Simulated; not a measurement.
BAs, space group P6_3mc: an equation of state with a fit, run with the DFT code, driven from Python.

`bas.py`:
```python
# -*- coding: utf-8 -*-
'''Equation of state of BAs.'''

import dft as az
import numpy as np
from pymatgen.analysis.eos import EOS

vectors0 = np.array([
    [3.39093, 0.0, 0.0],
    [-1.69547, 2.93663, 0.0],
    [0.0, 0.0, 5.60955],
])
sites = [
    ('B', [1 / 3, 2 / 3, 0.37468]),
    ('B', [2 / 3, 1 / 3, 0.87468]),
    ('As', [1 / 3, 2 / 3, 0.00032]),
    ('As', [2 / 3, 1 / 3, 0.50032]),
]


def make_crystal(cell):
    crystal = az.Crystal(lattice=az.Lattice.of(cell))
    for symbol, position in sites:
        crystal = crystal.atom(symbol, position)
    return crystal


def main():
    # scale the volume, keep shape and fractions
    volumes, energies, pressures = [], [], []
    for scale in np.linspace(0.95, 1.07, 5):
        cell = vectors0 * scale ** (1 / 3)
        model = (
            make_crystal(cell).calculation()
            .occupations('fixed')  # whole-number filling, right only where there is a gap
            .functional('PBEsol')
            .basis(500)
            .kpoints(6, 6, 4)
            .stress()  # positive in compression
        )
        report = model.run(threads=1, pin='off').report
        volumes.append(abs(np.linalg.det(cell)) / len(sites))
        energies.append(report['free_energy_ev'] / len(sites))
        pressures.append(np.trace(report['stress_gpa']) / 3)
        print(f'V = {volumes[-1]:8.4f} A^3/atom  F = {energies[-1]:.5f} eV/atom  P = {pressures[-1]:8.3f} GPa')

    for form in ['pourier_tarantola', 'murnaghan']:
        fit = EOS(eos_name=form).fit(volumes, energies)
        print(f'{form:18s} V0 {fit.v0:8.4f} A^3/atom  B0 {fit.b0_GPa:7.1f} GPa  B1 {fit.b1:5.2f}')


if __name__ == '__main__':
    main()
```

From its runs, with one value withheld:

| V (Å³/atom) | F less the lowest row shown (meV/atom) |
| --- | --- |
| 13.267 | ? |
| 13.686 | 0.00 |
| 14.104 | 9.14 |
| 14.523 | 27.51 |
| 14.942 | 53.72 |

What is the missing energy at 13.267 Å³ an atom?

A third-order Birch-Murnaghan fit, E = E0 + (9 V0 B0 / 16) [(t - 1)³ B' + (t - 1)² (6 - 4t)] with t = (V0/V)^(2/3), through the 4 rows shown gives V0 = 13.534 Å³, B0 = 141.4 GPa, B' = 4.20 and E0 = -0.73 meV. At V = 13.267 Å³, t = 1.01339, and the fit extrapolates to 1.68 meV. The run gave 1.65 meV, a miss of 0.03 meV.

Caveats:
- Shape and fractional positions are held along the curve, so the bulk modulus is an upper value where they are free to relax.
- For a gap this small the mesh is coarse, and bands can meet between its points.
- Pressure is positive in compression.
- This cell is a computed structure, which may not be the phase found in nature.
- Hardware and time: 18 s on 1 thread of Arm Neoverse V1, with other jobs on the host, peak memory 0.49 GiB.
